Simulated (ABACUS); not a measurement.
# Cu2Se under changes of volume

One of the cells (16.276 Å³/atom); the others are scaled copies at fixed shape and fractional positions:

```
Se Cu
1.0
     0.00000    2.90101    2.90101
     2.90101    0.00000    2.90101
     2.90101    2.90101    0.00000
Se Cu
1 2
Direct
  0.00000 0.00000 0.00000
  0.25000 0.25000 0.25000
  0.75000 0.75000 0.75000
```

The cell comes from a database or a generator and needn't be the stable form of this composition.

| Property | Result |
| --- | --- |
| Program | ABACUS 3.10.1 |
| Functional | PBE |
| Potentials or basis | PseudoDojo NC SR 0.4.1 PBE standard |
| Cutoff | 1252 eV |
| Density cutoff | 5007 eV |
| Basis | plane waves |
| k mesh | 8 × 8 × 8 |
| Occupations | fermi-dirac, width 0.05 eV |
| Spin | no spin polarisation |

```tsv
volume (Å³/atom)	energy over the lowest point (meV/atom)	pressure (GPa)
15.300	?	?
15.625	14.63	5.4
15.951	5.80	3.3
16.276	1.08	1.4
16.602	0.00	-0.3
16.927	2.16	-1.8
17.253	7.19	-3.1
```

Task: What does the run at 15.300 Å³/atom give?

Result: Energy over the lowest point 28.08 meV/atom; pressure 7.8 GPa.

Worked out: A Birch-Murnaghan fit of order 3 (a polynomial in V^(-2/3)) to the other rows has its minimum at 16.54 Å³/atom with B0 = V·E''(V) = 83 GPa and B' = 5.0. It gives 28.05 meV/atom at 15.300 Å³/atom, against the run's 28.08, and -dE/dV = 7.8 GPa, against 7.8.

Energies are extrapolated to zero smearing.

Caveats: the run has no spin polarisation.

Run times: 7 timed runs behind this (PBE equation of state; inputs of 3 atoms) needed 18 to 22 s of wall time each (median 19 s), on 4 MPI ranks of Intel Xeon 6975P-C (Granite Rapids). Launch command: `OMP_NUM_THREADS=1 mpirun -np 4 abacus > log`. The hosts were shared, so the times are rough.
